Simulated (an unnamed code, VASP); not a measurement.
Two plane-wave programs on AgI

```
Ag I
1.0
     4.47139    0.00000    0.00000
     0.00000    4.47139    0.00000
     0.00000    0.00000    6.64540
Ag I
2 2
Cartesian
  0.0000 0.0000 0.0000
  2.2357 2.2357 0.0000
  0.0000 2.2357 4.7901
  2.2357 0.0000 1.8553
```

Alike in both runs: task single point; functional PBEsol; k mesh 4 × 4 × 2; occupations gaussian, width 0.1 eV; no spin polarisation.

|  | VASP | unnamed code |
| --- | --- | --- |
| version | VASP 6.6.1 | unnamed code |
| potentials or method | VASP PAW PBE potentials, release 64 (Ag, I) | scalar-relativistic, plane waves, PAW |
| plane-wave cutoff (eV) | 520 | 420 |
| valence electrons in the cell | 36 | 72 |

```csv
,VASP,unnamed code,unnamed code less VASP
gap on the k mesh at the Fermi level (eV),1.35,1.36,+0.003
least direct gap on the mesh (eV),1.35,1.36,+0.003
pressure (GPa),-1.9,-1.9,+0.03
rms of the force components (eV/Å),0.147,0.145,-0.0019
```

Atom by atom the forces differ by 0.002 eV/Å (rms over components). The two sets of potentials don't hold the same shells in valence.

Caveats: the k mesh is coarse (spacing up to 0.47 Å⁻¹), so the values aren't converged; the PAW data sets were made with another functional, which shifts forces and pressure a little (VASP); spin-orbit coupling is left out, which moves the levels of the heavy elements; this functional lacks dispersion, which binds the layers, so the pressure and a relaxed spacing across them are unreliable.

How long it took:

|  | VASP | unnamed code |
| --- | --- | --- |
| wall time | not given | 6.7 s |
| run on | 1 core | 1 thread |
| processor | Intel Xeon 6975P-C (Granite Rapids) | not recorded |
| launch command | `mpirun -np 1 vasp_std > vasp.out` | `dft run input.yaml --threads 1 --pin off --max-ram 1331MiB --backend cpu --events-out ev --progress --plain --runs-dir out` |

Each time is that of a single run on a host shared with other jobs, which can slow it. A time includes anything else that the run computed. The unnamed code was a development build. These times show the scale of the cost.
